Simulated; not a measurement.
The system is Al2O3.

```
Al O
1.0
     2.39880    1.38495    4.46271
    -2.39880    1.38495    4.46271
     0.00000   -2.76990    4.46271
Al O
4 6
Direct
  0.69320 0.69320 0.69320
  0.30680 0.30680 0.30680
  0.50000 0.50000 0.50000
  0.00000 0.00000 0.00000
  0.10797 0.39604 0.72036
  0.27964 0.89203 0.60396
  0.60396 0.27964 0.89203
  0.39604 0.72036 0.10797
  0.72036 0.10797 0.39604
  0.89203 0.60396 0.27964
```

Measurements of this composition are mostly on another form, of space group No. 167.

```yaml
Program: an electronic-structure code
Task: relaxation of cell and atoms
Functional: RPBE
Potentials_or_basis: built-in PAW
Cutoff: "420 eV (not typed: the program's choice for these potentials)"
k_mesh: 7 × 7 × 7
Occupations: fermi-dirac, width 0.05 eV
Spin: no spin polarisation
```

At the start: volume 8.90 Å³/atom.

Problem. How do energy, volume and symmetry change on relaxing?

Solution. It ends after 11 steps and the volume is 9.43 Å³/atom (+6.0 %); space group R-3 (No. 148, to 0.05 Å).

The path:
| step | energy change (eV) | largest force (eV/Å) | volume (Å³) |
| --- | --- | --- | --- |
| 1 | 0.0000 | 0.3633 | 88.96 |
| 2 | -0.1232 | 0.2002 | 91.13 |
| 3 | -0.1727 | 0.0310 | 93.81 |
| 4 | -0.1723 | 0.0131 | 94.01 |
| 5 | -0.1723 | 0.0114 | 94.01 |
| 6 | -0.1724 | 0.0007 | 94.00 |
| 7 | -0.2041 | 0.0019 | 94.00 |
| 8 | -0.2034 | 0.0055 | 94.32 |
| 9 | -0.2047 | 0.0053 | 94.32 |
| 10 | -0.2046 | 0.0001 | 94.33 |
| 11 | -0.2048 | 0.0001 | 94.33 |

Final structure:
```
CELL_PARAMETERS angstrom
2.44138 1.40953 4.56881
-2.44138 1.40953 4.56881
0.00000 -2.81906 4.56881
ATOMIC_POSITIONS crystal
Al 0.69248 0.69248 0.69248
Al 0.30752 0.30752 0.30752
Al 0.50000 0.50000 0.50000
Al 0.00000 0.00000 0.00000
O 0.10715 0.39661 0.72006
O 0.27994 0.89285 0.60339
O 0.60339 0.27994 0.89285
O 0.39661 0.72006 0.10715
O 0.72006 0.10715 0.39661
O 0.89285 0.60339 0.27994
```

Caveat: the plane-wave basis is chosen anew once the cell has moved, so the energies of steps on either side of that aren't comparable; the pressure holds a Pulay correction of +0.7 GPa for the finite cutoff; the PAW data sets come from PBE, with cores solved anew for the run's functional, which leaves a small shift of forces and pressure.

Cost: a run of the RPBE cell relaxation behind this (10 atoms in its input) took 38 s of wall time on 4 threads of Arm Neoverse V1, with a peak memory of 0.51 GiB. The command was `dft run input.yaml --threads 4 --pin off --max-ram 11264MiB --backend cpu --events-out ev --progress --plain --runs-dir out`. The host was shared with other jobs. The program was a development build.
